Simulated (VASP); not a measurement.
# Ga2AsP (R3m) in VASP: a series of runs, part 3 of 3

VASP 6.6.1. Earlier steps stand in the parts before.

## (5) Single point, PBEsol

File INCAR:

```
PREC = Accurate ; ENCUT = 460
EDIFF = 1E-5 ; ISMEAR = 0
SIGMA = 0.1 ; LREAL = False
LASPH = True ; NELM = 100
ALGO = Normal ; ISIF = 2
LWAVE = False ; LCHARG = False
GGA = PS ; ADDGRID = False
```

File KPOINTS:

```
regular mesh
0
Gamma
  6 6 6
```

File POSCAR:

```
Ga2AsP
1.0
    1.9651094380      1.1345564630      6.4172648725
   -1.9651094380      1.1345564630      6.4172648725
    0.0000000000     -2.2691129260      6.4172648725
As Ga P
1 2 1
Direct
    0.8878140000      0.8587490000      0.8719230000
    0.5139120000      0.4620610000      0.5269520000
    0.0102050000      0.0016220000      0.0001780000
    0.3712030000      0.3707640000      0.3937200000
```

Potentials or basis: VASP PAW PBE potentials, release 64 (As, Ga_d, P).

Command:

```console
> cat potpaw_PBE.64/As/POTCAR potpaw_PBE.64/Ga_d/POTCAR potpaw_PBE.64/P/POTCAR > POTCAR
> mpirun -np 1 vasp_std > vasp.out
```

OUTCAR:

```text
PREC = Accurate
   ENCUT = 460
   EDIFF = 1E-5
   ISMEAR = 0
   LREAL = False
   LASPH = True
   NELM = 100
   ISIF = 2
   GGA = PS

 Found    112 irreducible k-points:

 Following reciprocal coordinates:
            Coordinates               Weight
  0.000000  0.000000  0.000000      1.000000
  0.166667  0.000000 -0.000000      2.000000
  0.000000  0.166667 -0.000000      2.000000
 -0.000000 -0.000000  0.166667      2.000000
  0.333333  0.000000  0.000000      2.000000
  0.000000  0.333333  0.000000      2.000000
   k-points           NKPTS =    112   k-points in BZ     NKDIM =    112   number of bands    NBANDS=     22
   number of dos      NEDOS =    301   number of ions     NIONS =      4
   total plane-waves  NPLWV = 110592
   dimension x,y,z NGX =    48 NGY =   48 NGZ =   48
   dimension x,y,z NGXF=    96 NGYF=   96 NGZF=   96
   ions per type =               1   2   1
   NGX,Y,Z   is equivalent  to a cutoff of  11.72, 11.72, 11.72 a.u.
   NGXF,Y,Z  is equivalent  to a cutoff of  23.45, 23.45, 23.45 a.u.
 SYSTEM =  unknown system
   PREC   = accura    normal or accurate (medium, high low for compatibility)
   ISTART =      0    job   : 0-new  1-cont  2-samecut
   ICHARG =      2    charge: 1-file 2-atom 10-const
   ISPIN  =      1    spin polarized calculation?
   LNONCOLLINEAR =      F non collinear calculations
   LSORBIT =      F    spin-orbit coupling
   LASPH  =      T    aspherical Exc in radial PAW
   ENCUT  =  460.0 eV  33.81 Ry    5.81 a.u.  11.90 11.90 11.90*2*pi/ulx,y,z
   NELM   =    100;   NELMIN=  2; NELMDL= -5     # of ELM steps
   EDIFF  = 0.1E-04   stopping-criterion for ELM
   LREAL  =      F    real-space projection
   EDIFFG = 0.1E-03   stopping-criterion for IOM
   NSW    =      0    number of steps for IOM
   IBRION =     -1    ionic relax: 0-MD 1-quasi-New 2-CG
   NFREE  =      0    steps in history (QN), initial steepest desc. (CG)
   ISIF   =      2    stress and relaxation
   ISYM   =      2    0-nonsym 1-usesym 2-fastsym
   POTIM  = 0.5000    time-step for ionic-motion
   TEBEG  =    0.0;   TEEND  =   0.0 temperature during run
   PSTRESS=    0.0 pullay stress
   NELECT =      36.0000    total number of electrons
   NUPDOWN=      -1.0000    fix difference up-down
   EMIN   =  10.00;   EMAX   =-10.00  energy-range for DOS
   EFERMI =   0.00;   METHOD = LEGACY
   ISMEAR =     0;   SIGMA  =   0.10  broadening in eV -4-tet -1-fermi 0-gaus
   EFERMI_NEDOS =   21; number of points for ismear=-14 and -15
   IALGO  =     38    algorithm
   IMIX   =      4    mixing-type and parameters
     AMIX     =   0.40;   BMIX     =  1.00
     AMIX_MAG =   1.60;   BMIX_MAG =  1.00
  volume/ion in A,a.u.               =      21.46       144.83
  Fermi-wavevector in a.u.,A,eV,Ry     =   1.225381  2.315633 20.429929  1.501557
  Thomas-Fermi vector in A             =   2.360421
   LORBIT       =      0    0 simple, 1 ext, 2 COOP (PROOUT), +10 PAW based schemes
   GGA     = PS    functional components
   LHFCALC =     F    Hartree Fock is set to
   AEXX    =    0.0000 exact exchange contribution
   IVDW    =     0    specifies the selected vdW correction
   LEPSILON=     F    determine dielectric tensor
   LRPA    =     F    only Hartree local field effects (RPA)
 non-spin polarized calculation
 Gauss-broadening in eV      SIGMA  =   0.10
  energy-cutoff  :      460.00
  volume of cell :       85.84
 maximum number of plane-waves:      1942
   NGX = 23   NGY = 23   NGZ = 23

 number of electron      36.0000000 magnetization

 Free energy of the ion-electron system (eV)
  ---------------------------------------------------
  ext. energy  EPLUGINS =         0.00000000
  ---------------------------------------------------
  free energy    TOTEN  =       -18.81818780 eV

  energy without entropy =      -18.81818780  energy(sigma->0) =      -18.81818780

 E-fermi :   4.7148     XC(G=0):  -9.8803

 val. band max:        4.2642394793   @ k =   0.0000   0.0000   0.0000
 cond. band min:       5.2029720366   @ k =   0.0000   0.0000   0.0000
 fundamental gap:      0.9387325574
 Fermi energy:         4.7147888619

 k-point     1 :       0.0000    0.0000    0.0000
  band No.  band energies     occupation
      1     -10.6584      2.00000
      2     -10.5889      2.00000
      3     -10.5681      2.00000
      4     -10.5133      2.00000
      5     -10.5004      2.00000
      6     -10.4928      2.00000
[... 14 lines left out ...]
     21       7.7993      0.00000
     22       7.8533      0.00000
[... 102 lines left out ...]
  band No.  band energies     occupation
      1     -10.6834      2.00000
      2     -10.6021      2.00000
      3     -10.5386      2.00000
      4     -10.5167      2.00000
      5     -10.5018      2.00000
      6     -10.4864      2.00000
[... 14 lines left out ...]
     21       7.9903      0.00000
     22       9.7772      0.00000

 [... further k-points ...]

------------------------ aborting loop because EDIFF is reached ----------------------------------------

  FORCE on cell =-STRESS in cart. coord.  units (eV):
  Direction    XX          YY          ZZ          XY          YZ          ZX
  --------------------------------------------------------------------------------------
  -------------------------------------------------------------------------------------
  Total        0.9671840      0.0367227     -0.6504111     -0.5056194     -0.1995285      0.3724459
  in kB       18.0511802      0.6853793    -12.1390432     -9.4367025     -3.7239299      6.9511996
  external PRESSURE =       2.1991721 kB  Pullay stress =       0.0000000 kB

 VOLUME and BASIS-vectors are now :
 -----------------------------------------------------------------------------
  energy-cutoff  :      460.00
  volume of cell :       85.84
      direct lattice vectors                 reciprocal lattice vectors
     1.965109438  1.134556463  6.417264872     0.254438756  0.146900284  0.051943209
    -1.965109438  1.134556463  6.417264872    -0.254438756  0.146900284  0.051943209
     0.000000000 -2.269112926  6.417264872     0.000000000 -0.293800568  0.051943209

 POSITION                                       TOTAL-FORCE (eV/Angst)
 -----------------------------------------------------------------------------------
      0.05712      0.00308     16.80352         0.568812     -0.945102      1.087256
      0.10189     -0.08842      9.64467        -0.639501      0.933293     -0.589025
      0.01687      0.01301      0.07704        -0.105649     -0.537021     -0.134126
      0.00086     -0.05159      7.28800         0.176338      0.548831     -0.364105
 -----------------------------------------------------------------------------------
    total drift:                               -0.000003     -0.000121     -0.000928

  FREE ENERGIE OF THE ION-ELECTRON SYSTEM (eV)
  ---------------------------------------------------
  free  energy   TOTEN  =       -18.8181877993 eV

  energy  without entropy=      -18.8181877993  energy(sigma->0) =      -18.81818780
```

OSZICAR:

```text
N       E                     dE             d eps       ncg     rms          rms(c)
DAV:   1     0.224219751896E+03    0.22422E+03   -0.16701E+04  4972   0.220E+03
DAV:   2     0.548863513195E+01   -0.21873E+03   -0.21414E+03  5338   0.447E+02
DAV:   3    -0.185571056464E+02   -0.24046E+02   -0.23632E+02  5846   0.124E+02
DAV:   4    -0.192992177943E+02   -0.74211E+00   -0.74064E+00  6424   0.234E+01
DAV:   5    -0.193142050572E+02   -0.14987E-01   -0.14972E-01  6012   0.287E+00    0.504E+00
DAV:   6    -0.188873965818E+02    0.42681E+00   -0.84896E-01  7076   0.153E+01    0.295E+00
DAV:   7    -0.188214620321E+02    0.65935E-01   -0.33202E-01  5772   0.390E+00    0.106E+00
DAV:   8    -0.188182584932E+02    0.32035E-02   -0.58239E-02  6156   0.343E+00    0.194E-01
DAV:   9    -0.188180932275E+02    0.16527E-03   -0.72536E-03  6084   0.162E+00    0.778E-02
DAV:  10    -0.188181161480E+02   -0.22921E-04   -0.80795E-04  6012   0.361E-01    0.353E-02
DAV:  11    -0.188181884148E+02   -0.72267E-04   -0.18157E-04  6758   0.109E-01    0.139E-02
DAV:  12    -0.188181877993E+02    0.61557E-06   -0.27833E-05  4916   0.678E-02
   1 F= -.18818188E+02 E0= -.18818188E+02  d E =-.613724E-12
```

Wall time 2.3 min (1 thread of Intel Xeon 6975P-C (Granite Rapids), shared host); peak memory 0.43 GiB.

These settings aren't checked as converged: the numbers below hold their error.

Results:

```
Free energy            : -18.8182 eV
Pressure               : 0.2 GPa
Largest force          : 1.549 eV/Å
Band gap on the k mesh : 0.94 eV, direct
```

Caveat: the PAW data sets were made with another functional, which shifts forces and pressure a little.

## (6) Single point, PBEsol

File INCAR:

```
PREC = Accurate ; ENCUT = 460
EDIFF = 1E-6 ; ISMEAR = 0
SIGMA = 0.1 ; LREAL = False
LASPH = True ; NELM = 100
ALGO = Normal ; ISIF = 2
LWAVE = False ; LCHARG = False
GGA = PS ; ADDGRID = True
```

KPOINTS is that of step 5.

File POSCAR:

```
Ga2AsP
1.0
    1.9651094380      1.1345564630      6.4172648725
   -1.9651094380      1.1345564630      6.4172648725
    0.0000000000     -2.2691129260      6.4172648725
As Ga P
1 2 1
Direct
    0.8750665300      0.8750665300      0.8750665300
    0.4975089600      0.4975089600      0.4975089600
    0.0024443000      0.0024443000      0.0024443000
    0.3749802200      0.3749802200      0.3749802200
```

Potentials or basis: VASP PAW PBE potentials, release 64 (As, Ga_d, P).

Command:

```console
> cat potpaw_PBE.64/As/POTCAR potpaw_PBE.64/Ga_d/POTCAR potpaw_PBE.64/P/POTCAR > POTCAR
> mpirun -np 1 vasp_std > vasp.out
```

Wall time 77 s (1 thread of Intel Xeon 6975P-C (Granite Rapids), shared host); peak memory 0.55 GiB.

The run converged, but some of its settings lie outside the range that counts as converged, so its numbers aren't taken as properties of the crystal.

What came out:

| Item | Value |
| --- | --- |
| Free energy | -18.9527 eV |
| Pressure | -0.4 GPa |
| Largest force | 0.026 eV/Å |
| Band gap on the k mesh | 0.93 eV, direct |

Caveat: the PAW data sets were made with another functional, which shifts forces and pressure a little.

## (7) For comparison

An earlier run on the cell as given: functional PBE; potentials or basis VASP PAW PBE potentials, release 64 (As, Ga_d, P); cutoff 520 eV; k mesh 8 × 8 × 8; occupations fermi-dirac, width 0.05 eV; no spin polarisation.

* Pressure: 2.7 GPa
* Largest force: 0.054 eV/Å
* Band gap on the k mesh: 0.99 eV, direct
